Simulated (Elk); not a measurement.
# GdS (Fm-3m): Kerr rotation and ellipticity

```
CELL_PARAMETERS angstrom
0.00000 2.79560 2.79560
2.79560 0.00000 2.79560
2.79560 2.79560 0.00000
ATOMIC_POSITIONS crystal
Gd 0.00000 0.00000 0.00000
S 0.50000 0.50000 0.50000
```

The geometry is a structure from the Materials Project, held fixed and not relaxed.

Functional, mesh and filling: PBE, 10×10×10 k mesh, Fermi–Dirac smearing of 0.05 eV. Elk is version 11.2.3 with local patches, all-electron APW+lo. Site moments are integrated in spheres about the atoms. Seed fields start moments on Gd1↑.

Spin–orbit coupling is on, with moments along z. The ground state is converged again, to looser thresholds, on a 16×16×16 mesh, where the moments are read and the optical conductivity of independent particles is summed with a Lorentzian width of 0.3 eV and a Drude term of the same width. θ + iε = −σxy/(σxx √(1 + 4πiσxx/ω)) for light along z, polarised along x, and the spin magnetisation along +z, which has the majority spins' angular momentum along −z.

Site moments (μB): Gd1 6.71, S2 -0.04. Cell moment 6.69 μB. Orbital moments in the spheres (μB, signed like the spin moments): Gd1 +0.292, S2 0.000.

Q: Where is the Kerr rotation largest under 7 eV, and what does the spectrum look like?

A: -2.22° at 1.1 eV.
```json
{"ħω (eV)": "0.30", "rotation θ (°)": "-0.030", "ellipticity ε (°)": "+0.341", "Re σxx (10¹⁵ s⁻¹)": "5.21", "ω Im σxy (10³⁰ s⁻²)": "+0.059"}
{"ħω (eV)": "0.50", "rotation θ (°)": "-0.171", "ellipticity ε (°)": "+0.801", "Re σxx (10¹⁵ s⁻¹)": "3.42", "ω Im σxy (10³⁰ s⁻²)": "+0.227"}
{"ħω (eV)": "0.70", "rotation θ (°)": "-0.880", "ellipticity ε (°)": "+1.175", "Re σxx (10¹⁵ s⁻¹)": "2.72", "ω Im σxy (10³⁰ s⁻²)": "+0.530"}
{"ħω (eV)": "0.90", "rotation θ (°)": "-1.797", "ellipticity ε (°)": "+0.808", "Re σxx (10¹⁵ s⁻¹)": "2.37", "ω Im σxy (10³⁰ s⁻²)": "+0.757"}
{"ħω (eV)": "1.10", "rotation θ (°)": "-2.221", "ellipticity ε (°)": "-0.163", "Re σxx (10¹⁵ s⁻¹)": "2.15", "ω Im σxy (10³⁰ s⁻²)": "+0.749"}
{"ħω (eV)": "1.30", "rotation θ (°)": "-1.743", "ellipticity ε (°)": "-1.130", "Re σxx (10¹⁵ s⁻¹)": "2.18", "ω Im σxy (10³⁰ s⁻²)": "+0.607"}
{"ħω (eV)": "1.50", "rotation θ (°)": "-1.018", "ellipticity ε (°)": "-1.190", "Re σxx (10¹⁵ s⁻¹)": "2.31", "ω Im σxy (10³⁰ s⁻²)": "+0.426"}
{"ħω (eV)": "1.70", "rotation θ (°)": "-0.847", "ellipticity ε (°)": "-1.055", "Re σxx (10¹⁵ s⁻¹)": "2.02", "ω Im σxy (10³⁰ s⁻²)": "+0.267"}
{"ħω (eV)": "1.90", "rotation θ (°)": "-0.807", "ellipticity ε (°)": "-1.157", "Re σxx (10¹⁵ s⁻¹)": "1.55", "ω Im σxy (10³⁰ s⁻²)": "+0.146"}
{"ħω (eV)": "2.10", "rotation θ (°)": "-0.652", "ellipticity ε (°)": "-1.413", "Re σxx (10¹⁵ s⁻¹)": "1.23", "ω Im σxy (10³⁰ s⁻²)": "+0.070"}
{"ħω (eV)": "2.29", "rotation θ (°)": "-0.234", "ellipticity ε (°)": "-1.696", "Re σxx (10¹⁵ s⁻¹)": "1.02", "ω Im σxy (10³⁰ s⁻²)": "+0.031"}
{"ħω (eV)": "2.49", "rotation θ (°)": "+0.500", "ellipticity ε (°)": "-1.628", "Re σxx (10¹⁵ s⁻¹)": "0.92", "ω Im σxy (10³⁰ s⁻²)": "+0.027"}
{"ħω (eV)": "2.69", "rotation θ (°)": "+0.896", "ellipticity ε (°)": "-1.018", "Re σxx (10¹⁵ s⁻¹)": "0.91", "ω Im σxy (10³⁰ s⁻²)": "+0.045"}
{"ħω (eV)": "2.89", "rotation θ (°)": "+0.913", "ellipticity ε (°)": "-0.595", "Re σxx (10¹⁵ s⁻¹)": "0.94", "ω Im σxy (10³⁰ s⁻²)": "+0.073"}
{"ħω (eV)": "3.09", "rotation θ (°)": "+0.833", "ellipticity ε (°)": "-0.147", "Re σxx (10¹⁵ s⁻¹)": "1.01", "ω Im σxy (10³⁰ s⁻²)": "+0.066"}
{"ħω (eV)": "3.29", "rotation θ (°)": "+0.557", "ellipticity ε (°)": "+0.072", "Re σxx (10¹⁵ s⁻¹)": "1.14", "ω Im σxy (10³⁰ s⁻²)": "+0.041"}
{"ħω (eV)": "3.49", "rotation θ (°)": "+0.386", "ellipticity ε (°)": "+0.168", "Re σxx (10¹⁵ s⁻¹)": "1.29", "ω Im σxy (10³⁰ s⁻²)": "+0.010"}
{"ħω (eV)": "3.69", "rotation θ (°)": "+0.190", "ellipticity ε (°)": "+0.264", "Re σxx (10¹⁵ s⁻¹)": "1.52", "ω Im σxy (10³⁰ s⁻²)": "-0.073"}
{"ħω (eV)": "3.89", "rotation θ (°)": "-0.048", "ellipticity ε (°)": "+0.265", "Re σxx (10¹⁵ s⁻¹)": "1.83", "ω Im σxy (10³⁰ s⁻²)": "-0.174"}
{"ħω (eV)": "4.09", "rotation θ (°)": "-0.234", "ellipticity ε (°)": "+0.145", "Re σxx (10¹⁵ s⁻¹)": "2.16", "ω Im σxy (10³⁰ s⁻²)": "-0.183"}
{"ħω (eV)": "4.29", "rotation θ (°)": "-0.306", "ellipticity ε (°)": "-0.020", "Re σxx (10¹⁵ s⁻¹)": "2.46", "ω Im σxy (10³⁰ s⁻²)": "-0.075"}
{"ħω (eV)": "4.49", "rotation θ (°)": "-0.304", "ellipticity ε (°)": "-0.142", "Re σxx (10¹⁵ s⁻¹)": "2.78", "ω Im σxy (10³⁰ s⁻²)": "+0.066"}
{"ħω (eV)": "4.69", "rotation θ (°)": "-0.271", "ellipticity ε (°)": "-0.242", "Re σxx (10¹⁵ s⁻¹)": "3.15", "ω Im σxy (10³⁰ s⁻²)": "+0.245"}
{"ħω (eV)": "4.89", "rotation θ (°)": "-0.263", "ellipticity ε (°)": "-0.299", "Re σxx (10¹⁵ s⁻¹)": "3.52", "ω Im σxy (10³⁰ s⁻²)": "+0.403"}
{"ħω (eV)": "5.09", "rotation θ (°)": "-0.214", "ellipticity ε (°)": "-0.469", "Re σxx (10¹⁵ s⁻¹)": "3.76", "ω Im σxy (10³⁰ s⁻²)": "+0.733"}
{"ħω (eV)": "5.29", "rotation θ (°)": "+0.009", "ellipticity ε (°)": "-0.533", "Re σxx (10¹⁵ s⁻¹)": "3.97", "ω Im σxy (10³⁰ s⁻²)": "+0.884"}
{"ħω (eV)": "5.49", "rotation θ (°)": "+0.183", "ellipticity ε (°)": "-0.434", "Re σxx (10¹⁵ s⁻¹)": "4.23", "ω Im σxy (10³⁰ s⁻²)": "+0.723"}
{"ħω (eV)": "5.69", "rotation θ (°)": "+0.248", "ellipticity ε (°)": "-0.289", "Re σxx (10¹⁵ s⁻¹)": "4.38", "ω Im σxy (10³⁰ s⁻²)": "+0.434"}
{"ħω (eV)": "5.89", "rotation θ (°)": "+0.228", "ellipticity ε (°)": "-0.172", "Re σxx (10¹⁵ s⁻¹)": "4.53", "ω Im σxy (10³⁰ s⁻²)": "+0.218"}
{"ħω (eV)": "6.09", "rotation θ (°)": "+0.201", "ellipticity ε (°)": "-0.114", "Re σxx (10¹⁵ s⁻¹)": "4.76", "ω Im σxy (10³⁰ s⁻²)": "+0.109"}
{"ħω (eV)": "6.29", "rotation θ (°)": "+0.163", "ellipticity ε (°)": "-0.058", "Re σxx (10¹⁵ s⁻¹)": "5.01", "ω Im σxy (10³⁰ s⁻²)": "-0.011"}
{"ħω (eV)": "6.49", "rotation θ (°)": "+0.151", "ellipticity ε (°)": "-0.046", "Re σxx (10¹⁵ s⁻¹)": "5.13", "ω Im σxy (10³⁰ s⁻²)": "-0.052"}
{"ħω (eV)": "6.68", "rotation θ (°)": "+0.142", "ellipticity ε (°)": "+0.027", "Re σxx (10¹⁵ s⁻¹)": "5.30", "ω Im σxy (10³⁰ s⁻²)": "-0.222"}
{"ħω (eV)": "6.88", "rotation θ (°)": "+0.069", "ellipticity ε (°)": "+0.079", "Re σxx (10¹⁵ s⁻¹)": "5.56", "ω Im σxy (10³⁰ s⁻²)": "-0.277"}
```

Elk makes no search for lower states. An unnamed-code run of the same cell ends with similar spin moments, but no second code checked the orbital moments or the optical spectrum, which moves with the basis, the empty states and the mesh. Without U a semilocal functional puts the f levels too near the Fermi level, which can change moments and the order of magnetic states; site and cell moments are spin moments. With open f shells a run can end in a state that isn't the lowest. Elk adds the coupling by second variation, which makes splittings of heavy p states low. The magnetic state is the one that this cell and start allow. It needn't be the compound's measured order, which may need a larger cell or be absent.

Cost: the Elk run behind this (2 atoms in its input) took 7.6 min of wall time on 2 threads of Arm Neoverse V2. Command: `OMP_NUM_THREADS=2 elk`. The host was shared, so the time is rough.
